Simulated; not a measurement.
Crystal: CaSi2.

```xyz
3
Lattice="1.9191 1.1080 5.2785 -1.9191 1.1080 5.2785 0.0000 -2.2160 5.2785" Properties=species:S:1:pos:R:3 pbc="T T T"
Ca    0.0000    0.0000    0.0000
Si    0.0000    0.0000    3.1171
Si    0.0000    0.0000   12.7185
```

The cell is a database's computed one.

Program: an electronic-structure code. Alike in all runs: task band structure; potentials or basis built-in PAW; no spin polarisation; cell as given; k mesh 8 × 8 × 8; cutoff (eV) 420; smearing fermi-dirac 0.05 eV.

**Question.** Order these runs on this cell by their pressure, lowest first.
A. level PBEsol
B. level revPBE
C. level LDA

**Answer.** C (-3.3 GPa), A (-1.5 GPa), B (1.6 GPa).

Caveats: the PAW data sets come from PBE, with cores solved anew for the run's functional, which leaves a small shift of forces and pressure.

Timing: 3 timed runs behind this (inputs of 3 atoms) took 2.2 to 2.4 s of wall time each, on 2 threads of Intel Xeon 6975P-C (Granite Rapids). The hosts were shared, and the program was a development build.
